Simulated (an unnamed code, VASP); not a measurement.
TlCl in VASP and in the unnamed code

INCAR

```
PREC = Accurate
ENCUT = 520
EDIFF = 1E-7
ISMEAR = -1
SIGMA = 0.05
LREAL = F
LASPH = T
NELM = 80
ALGO = Normal
ISIF = 2
LWAVE = F
LCHARG = F
GGA = PE
NBANDS = 17
```

Contents of KPOINTS:

```
Automatic mesh
0
Gamma
  7 7 7
```

Contents of POSCAR:

```
TlCl
1.0
    0.0000000000      3.1979423901      3.1979423901
    3.1979423901      0.0000000000      3.1979423901
    3.1979423901      3.1979423901      0.0000000000
Tl Cl
1 1
Direct
    0.0000000000      0.0000000000      0.0000000000
    0.5000000000      0.5000000000      0.5000000000
```

Contents of input.yaml:

```yaml
crystal:
  lattice:
    - [0.0, 3.1979423901, 3.1979423901]
    - [3.1979423901, 0.0, 3.1979423901]
    - [3.1979423901, 3.1979423901, 0.0]
  atoms:
    - { symbol: Tl, position: [0.0, 0.0, 0.0] }
    - { symbol: Cl, position: [0.5, 0.5, 0.5] }
hamiltonian:
  xc: pbe
  pseudopotentials: { kind: paw }
kpoints:
  mp_grid: { grid: [7, 7, 7] }
scf:
  occupations: { method: fermi_dirac, width: 0.05 }
output:
  forces: true
  stress: true
  eigenvalues: true
  write_density: true
  write_potential: true
  elf: true
  volumetric_format: npy
```

Change from the starting cell: volume scaled by 0.98.

Alike in both runs: task single point; functional PBE; k mesh 7 × 7 × 7; occupations fermi-dirac, width 0.05 eV; no spin polarisation.

|  | VASP | unnamed code |
| --- | --- | --- |
| version | VASP 6.6.1 | unnamed code |
| potentials or method | VASP PAW PBE potentials, release 64 (Tl_d, Cl) | unnamed-code PAW |
| plane-wave cutoff (eV) | 520 | 420 |
| valence electrons in the cell | 20 | 20 |

```csv
,VASP,unnamed code,unnamed code less VASP
gap on the k mesh at the Fermi level (eV),2.67,2.66,-0.008
least direct gap on the mesh (eV),2.67,2.66,-0.008
pressure (GPa),1.3,1.3,+0.07
```

With one functional, cell and mesh, what is left measures potentials, basis and numerics.

Caveats: spin-orbit coupling is left out, which as a rule narrows the gap of such compounds by several tenths of an eV; an odd mesh through Γ misses points on the zone boundary, where band edges often lie (VASP); odd divisions of the mesh miss points on the zone boundary, where band edges often lie, so the gap on the mesh can be too wide (unnamed code).

Time and hardware:

- unnamed code: 0.9 s of wall time on 2 threads of an Arm Neoverse V1, started by `dft run input.yaml --threads 2 --pin off --max-ram 5120MiB --backend cpu --events-out ev --progress --plain --runs-dir out`.

Each time is that of a single run on a shared host, so it is rough. A time includes anything else that the run computed. The unnamed code was a development build. These times show the scale of the cost.
